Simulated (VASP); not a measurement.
Wanted: the native input for a VASP 6.6.1 run.

* Task: single point
* Functional: PBE
* Potentials or basis: VASP PAW PBE potentials, release 64 (Li_sv, S)
* Cutoff: 520 eV
* k mesh: 8 × 8 × 8
* Occupations: gaussian, width 0.02 eV
* Spin: no spin polarisation
* Dipole correction: no
* Further INCAR settings: ALGO = Normal; EDIFF = 1e-06; NBANDS = 13

The structure of Li2S lies in POSCAR:

```
Li2S
1.0
    0.0000000000      2.7206040400      2.7206040400
    2.7206040400      0.0000000000      2.7206040400
    2.7776840400      2.7776840400     -0.0570800000
Li S
2 1
Direct
    0.2462836014      0.2462836014      0.2611491959
    0.7537163986      0.7537163986      0.7388508041
    0.0000000000      0.0000000000      0.0000000000
```

The cell isn't the ideal one: strained and moved within a subgroup.

These files were run (other wordings do the same):

INCAR

```
SYSTEM = Li2S
PREC = Accurate
ENCUT = 520
EDIFF = 1E-6
ISMEAR = 0
SIGMA = 0.02
LREAL = .FALSE.
LASPH = .TRUE.
NELM = 80
ALGO = Normal
ISIF = 2
LWAVE = .FALSE.
LCHARG = .FALSE.
GGA = PE
NBANDS = 13
```

KPOINTS

```
regular mesh
0
G
  8 8 8
  0 0 0
```

Potentials or basis: VASP PAW PBE potentials, release 64 (Li_sv, S).

Command:

```console
$ cat potpaw_PBE.64/Li_sv/POTCAR potpaw_PBE.64/S/POTCAR > POTCAR
$ mpirun -np 1 vasp_std > vasp.out
```

It gave:

The largest force is 0.091 eV/Å. The band gap on the k mesh is 3.22 eV, indirect (least direct gap 4.74 eV).

Run time: 56 s on 1 thread of Intel(R) Xeon(R) Platinum 8175M CPU @ 2.50GHz (Skylake/Cascade Lake), with other jobs on the host, peak memory 0.17 GiB.
